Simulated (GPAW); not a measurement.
Write an ASE script for GPAW 26.7.0 that does the following.

| Item | Value |
| --- | --- |
| Task | relaxation of cell and atoms |
| Functional | PBEsol |
| Potentials or basis | PAW data sets generated in the run's folder for this functional |
| Cutoff | 600 eV |
| Basis | pw |
| k mesh | 8 × 8 × 4 |
| Occupations | fermi-dirac, width 0.05 eV |
| Spin | no spin polarisation |
| Target pressure | 10 GPa |
| Maxiter | 150 |
| Optimizer | BFGS |
| Fmax | 0.02 eV/Å |
| Max steps | 60 |
| Target pressure | 10 GPa |
| Convergence | density=1e-05 forces=0.0001 |

Pd:

```
CELL_PARAMETERS angstrom
2.78367 0.00000 0.00000
-1.39183 2.41072 0.00000
0.00000 0.00000 4.62889
ATOMIC_POSITIONS crystal
Pd 0.33333 0.66667 0.25000
Pd 0.66667 0.33333 0.75000
```

This isn't the form of Pd at room conditions, which is fcc.

One way to write it, as run:

run.py

```python
from ase import Atoms
from ase.filters import FrechetCellFilter
from ase.io import write
from ase.optimize import BFGS
from ase.units import GPa
from gpaw import GPAW, PW, setup_paths

setup_paths.insert(0, '.')

atoms = Atoms(['Pd', 'Pd'],
              cell=[[2.7836650458, 0.0, 0.0],
                    [-1.3918325229, 2.4107246453, 0.0],
                    [0.0, 0.0, 4.628893]],
              scaled_positions=[[0.3333333333, 0.6666666667, 0.25],
                                [0.6666666667, 0.3333333333, 0.75]],
              pbc=True)

calc = GPAW(mode=PW(600),
            xc='PBEsol',
            kpts={'size': (8, 8, 4), 'gamma': True},
            occupations={'name': 'fermi-dirac', 'width': 0.05},
            nbands=29,
            convergence={'density': 1e-05, 'forces': 0.0001},
            maxiter=150,
            txt='gpaw.txt')
atoms.calc = calc
opt = BFGS(FrechetCellFilter(atoms, scalar_pressure=10 * GPa), trajectory='relax.traj', logfile='-')
done = opt.run(fmax=0.02, steps=60)
calc.write('gs.gpw')
write('result.traj', atoms)
print('Converged:', done)
print('Cell:', atoms.cell.cellpar().round(4))
print('Volume:', round(atoms.get_volume(), 4))
print(atoms.get_scaled_positions().round(5))
```

Potentials or basis: PAW data sets generated in the run's folder for this functional, pw.

The run is started by

```console
$ gpaw-setup -f PBEsol Pd
$ OMP_NUM_THREADS=1 python run.py
```

Results of the run:

```yaml
Relaxed_volume: 14.03 Å³/atom
Relaxed_cell: a = 2.690 Å, b = 2.690 Å, c = 4.478 Å, α = 90.00°, β = 90.00°, γ = 120.00°
Space_group_after_relaxing_to_0.05_Å: P6_3/mmc (No. 194)
Energy_change_on_relaxing_the_enthalpy_is_what_falls: -11.1 meV/atom
Ionic_steps: 5
Pressure_after_relaxing: 10.0 GPa
Band_gap_on_the_k_mesh: none (metal or under the smearing width)
```

Caveat: the real-space grid changes only in steps as the cell moves.

It took 95 s on 1 thread of Intel(R) Xeon(R) Platinum 8375C CPU @ 2.90GHz (Ice Lake) (shared host), peak memory 0.21 GiB.
